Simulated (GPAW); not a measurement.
Crystal: Ti2CN.

```
Ti N C
1.0
     1.51362    0.87389    4.95553
    -1.51362    0.87389    4.95553
     0.00000   -1.74778    4.95553
Ti N C
2 1 1
Direct
  0.25077 0.25077 0.25077
  0.74923 0.74923 0.74923
  0.50000 0.50000 0.50000
  0.00000 0.00000 0.00000
```

The cell comes from a database or a generator and needn't be the stable form of this composition.

Base run:

```yaml
Program: GPAW 26.7.0
Functional: LDA
Potentials_or_basis: the program's PAW data sets (release 1.2.1) made for this functional
Cutoff: 600 eV
Basis: pw
k_mesh: 8 × 8 × 8
Occupations: fermi-dirac, width 0.05 eV
Spin: no spin polarisation
```

Its results: pressure -16.4 GPa; largest force 0.097 eV/Å.

Problem. The run is repeated on the same cell with these changes: cutoff from 600 eV to 800 eV; k mesh from 8 × 8 × 8 to 7 × 7 × 7. What comes out?

Solution. Pressure -12.6 GPa; largest force 0.095 eV/Å.

Caveats: the cutoff is short for stress and forces, so pressures can be off by a GPa or more (some runs); so large a pressure means that the cell lies far from this level's equilibrium, or that cutoff or potentials fall short (some runs).

Not every run made on this cell is shown here.

Wall time of the runs with 4 atoms in the input: LDA single point, 1.9 min; LDA band structure, 4.7 min. They ran on one thread of Arm Neoverse V2. Each time covers all that its run computed. The hosts were shared with other jobs, which can slow a run.
